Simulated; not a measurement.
A surface is cut from this relaxed crystal of AlAgS2:

Space group P3m1 (No. 156). a = 3.517 Å, b = 3.517 Å, c = 6.853 Å, α = 90.00°, β = 90.00°, γ = 120.00°
```
atom site symmetry x y z
  Al    1a       3m.  0.0000  0.0000  0.0083
  Ag    1b       3m.  0.3333  0.6667  0.5431
   S    1b       3m.  0.3333  0.6667  0.1892
   S    1c       3m.  0.6667  0.3333  0.8044
```

Miller indices refer to the conventional cell of P3m1 (No. 156), a = 3.517 Å, b = 3.517 Å, c = 6.853 Å, α = 90.00°, β = 90.00°, γ = 120.00°. The bulk's gap is 2.31 eV.

The (001) slab of 8 planes, 11.3 Å thick with 15 Å of vacuum as cut; outer planes S (top) and Ag (bottom).

Theory: DFT r2SCAN, scalar-relativistic, plane waves, PAW. Cutoff 500 eV; k points 9×9×1 on the computed 8-atom cell (Γ-centred); Gaussian smearing, width 0.05 eV; no spin polarisation. The cell repeats along c with a dipole correction in the vacuum.

This cut of an insulator is polar or leaves open shells, so the slab is metallic here; real surfaces compensate by reconstruction or adsorbates.

With the atoms at the bulk's places:

```
Surface energy (mean of both faces)   : 1.22 J/m²
Gap of the slab on the mesh           : none (metal or semimetal)
Work function                         : 7.51 eV (top), 4.07 eV (bottom)
Dipole of the slab along +c, per cell : -0.20 e·Å
```

(1) What changes when all atoms relax within this surface cell and its symmetry?

Answers

(1) The energy falls by 0.069 J/m² a face, and the largest move is 0.12 Å.

For the relaxed slab, the surface energy (mean of both faces) is 1.15 J/m² and the gap of the slab on the mesh is none (metal or semimetal). The work function is 7.25 eV (top), 3.96 eV (bottom) and the dipole of the slab along +c, per cell is -0.19 e·Å.

| plane (bottom to top) | atoms | spacing to next, bulk (Å) | relaxed (Å) | change (%) |
| --- | --- | --- | --- | --- |
| 1 | Ag | 1.791 | 1.729 | -3.5 |
| 2 | S | 1.397 | 1.441 | +3.2 |
| 3 | Al | 1.240 | 1.206 | -2.8 |
| 4 | S | 2.425 | 2.471 | +1.9 |
| 5 | Ag | 1.791 | 1.650 | -7.9 |
| 6 | S | 1.397 | 1.613 | +15.5 |
| 7 | Al | 1.240 | 1.133 | -8.7 |
| 8 | S |  |  |  |

Wall time of the runs, where recorded: r2SCAN single point (2 runs, 4 to 8 atoms), 42 to 49 s each; r2SCAN cell relaxation (4 atoms), 81 s; r2SCAN relaxation (8 atoms), 3.8 min. They ran on one thread (processor not recorded). This isn't a like-for-like benchmark. The program was a development build.
